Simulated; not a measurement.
**Ga2O3 (R-3c), a vibration from a frozen displacement**

All numbers below come from DFT r2SCAN, scalar-relativistic, plane waves, PAW. Cutoff 500 eV, Γ-centred 6×6×6 k-points, Gaussian smearing of 0.05 eV. No spin polarisation. Energies are free energies at this smearing, counted from the undisturbed cell; pressure is positive in compression.

The undisturbed cell (relaxed at this level; this form isn't the usual structure):

```yaml
crystal:
  lattice:
    - [2.49230, 1.43893, 4.48067]
    - [-2.49230, 1.43893, 4.48067]
    - [0.00000, -2.87786, 4.48067]
  atoms:
    - { symbol: Ga, position: [0.35540, 0.35540, 0.35540] }
    - { symbol: Ga, position: [0.14460, 0.14460, 0.14460] }
    - { symbol: Ga, position: [0.64460, 0.64460, 0.64460] }
    - { symbol: Ga, position: [0.85540, 0.85540, 0.85540] }
    - { symbol: O, position: [0.55363, 0.94637, 0.25000] }
    - { symbol: O, position: [0.25000, 0.55363, 0.94637] }
    - { symbol: O, position: [0.94637, 0.25000, 0.55363] }
    - { symbol: O, position: [0.44637, 0.05363, 0.75000] }
    - { symbol: O, position: [0.75000, 0.44637, 0.05363] }
    - { symbol: O, position: [0.05363, 0.75000, 0.44637] }
```

Every Ga atom is moved by x along the Cartesian unit vector (0.577, 0.577, 0.577); the cell and all other atoms stay fixed. The cell's volume is 96.41 Å³; the moved atoms weigh 278.892 u together and the others 95.994 u. Some rows repeat others by symmetry and weren't run.

```
  x (Å)  ΔE (meV/cell) total force on the moved atoms along the move (eV/Å) pressure (GPa)
-0.2000         792.31                                                8.4400          5.4096
-0.1750         597.35                                                7.1716          4.1185
-0.1500         433.00                                                5.9895          3.0099
-0.1250         297.26                                                4.8807          2.0793
-0.1000         188.45                                                3.8326          1.3230
-0.0750         105.22                                                2.8326          0.7381
-0.0500          46.52                                                1.8685          0.3220
 0.0000           0.00                                                0.0000         -0.0099
 0.0500          46.52                                               -1.8685          0.3220
 0.0750         105.22                                               -2.8326          0.7381
 0.1000         188.45                                               -3.8326          1.3230
 0.1250         297.26                                               -4.8807          2.0793
 0.1500         433.00                                               -5.9895          3.0099
 0.1750         597.35                                               -7.1716          4.1185
 0.2000         792.31                                               -8.4400          5.4096
```

Problem. What frequency belongs to this motion?

Solution. The force constant is k = −dF/dx = 37.371 eV/Å², from the parabola through x = -0.0500, 0 and 0.0500. In every cell the moved atoms swing against the rest, so the mass is μ = m₁m₂/(m₁ + m₂) = 71.414 u, and ν̃ = 521.5 cm⁻¹ × √(|k|/μ) = 377 cm⁻¹. The pattern needn't be a normal mode: ν̃² is then a weighted mean of the squared nonzero frequencies at the zone centre of this cell, taken without macroscopic field, so it lies between the lowest and the highest of them.

Problem. How far does the harmonic law reach?

Solution. At x = -0.200 Å, kx²/2 = 747.41 meV against the computed 792.31 meV (+6.0 %): the well is still close to harmonic there.

Problem. The pressure changes with x². What does that say about the frequency under compression?

Solution. With E = k(V)x²/2, k ∝ V^(−2γ) and x scaling with the cell as V^(1/3), P − P0 = −∂E/∂V = (2γ − 2/3) ΔE/V. At x = 0.0750 Å, V(P − P0) = 96.41 × 0.74801 / 160.2 eV = 450.12 meV and ΔE = 105.22 meV, so γ = 1/3 + V(P − P0)/(2ΔE) = 2.47. This is the Grüneisen parameter of the motion under uniform scaling of the cell: shrinking the cell evenly by 1 % in volume raises the frequency by about 2.47 %.

The restoring force grows slightly faster than the displacement, so the well hardens outwards, with no sign of an off-centre minimum along this path. Moving the Ga sublattice against oxygen shortens some Ga–O contacts while stretching others, and the steep short-range repulsion in the shortened ones outweighs the softening of the rest. Inversion symmetry removes the odd terms from the energy, leaving the hardening to the even ones. The same repulsion probably accounts for the positive Grüneisen parameter, since it stiffens rapidly as the bonds contract.

The motion is polar, but it runs oblique to the threefold axis and so mixes A2u and Eu character. The value of 377 cm⁻¹ therefore shouldn't be assigned to a single infrared line. Without a macroscopic field it reflects transverse modes; the long-range field of a longitudinal wave would add to the restoring force. The Grüneisen parameter of this one motion doesn't settle the thermal expansion, which depends on all the thermally populated modes and on the elastic response.

Cost: 8 of the runs behind this (r2SCAN single point; inputs of 10 atoms) took 8.3 to 61 s of wall time each (median 47 s), on 2 threads of virtual AMD Turin (Zen 5). Launch command: `dft run input.yaml --threads 2 --pin off --max-ram 5120MiB --backend cpu --events-out ev --progress --plain --runs-dir out`. The hosts were shared, and the program was a development build.
